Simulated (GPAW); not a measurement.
A run of GPAW 26.7.0:

Contents of run.py:

```python
from ase.eos import EquationOfState
from ase.io import Trajectory, read
from ase.units import GPa
from gpaw import GPAW, PW

atoms = read('POSCAR')
atoms.set_initial_magnetic_moments([0.6, 2.0])

traj = Trajectory('eos.traj', 'w')
volumes, energies = [], []
for x in [0.94, 0.96, 0.98, 1.0, 1.02, 1.04, 1.06]:
    a = atoms.copy()
    a.set_cell(atoms.cell * x**(1 / 3), scale_atoms=True)
    calc = GPAW(mode=PW(600),
                xc='PBE',
                kpts={'size': (10, 10, 7), 'gamma': True},
                occupations={'name': 'fermi-dirac', 'width': 0.05},
                nbands=27,
                convergence={'density': 1e-05, 'energy': 1e-05},
                maxiter=150,
                txt=f'eos-{x:.2f}.txt')
    a.calc = calc
    energies.append(a.get_potential_energy(force_consistent=True))
    volumes.append(a.get_volume())
    p = -a.get_stress()[:3].mean() / GPa
    calc.write(f'eos-{x:.2f}.gpw')
    traj.write(a)
    print(f'{x:.2f} {volumes[-1]:10.4f} A^3 {energies[-1]:14.6f} eV {p:9.3f} GPa', flush=True)

v0, e0, B = EquationOfState(volumes, energies, eos='birchmurnaghan').fit()
print(f'V0 = {v0:.4f} A^3, E0 = {e0:.6f} eV, B0 = {B / GPa:.2f} GPa')
```

The input POSCAR:

```
VIr
1.0
    2.7697372619      0.0000000000      0.0000000000
    0.0000000000      2.7697372619      0.0000000000
    0.0000000000      0.0000000000      3.6510000000
Ir V
1 1
Direct
    0.0000000000      0.0000000000      0.0000000000
    0.5000000000      0.5000000000      0.5000000000
```

Potentials or basis: GPAW PAW data sets (gpaw-data 1.2.1), pw.

Command:

```console
$ OMP_NUM_THREADS=1 python run.py
```

Hardware: 1 thread of Arm Neoverse V1, on a shared host.

**Question.** Estimate the wall time of this run.

**Answer.** It took 13 min on 1 thread of Arm Neoverse V1, with other jobs on the host, peak memory 0.31 GiB. Counts: scf iterations 113, plane waves 902, bands 27, k points 84.
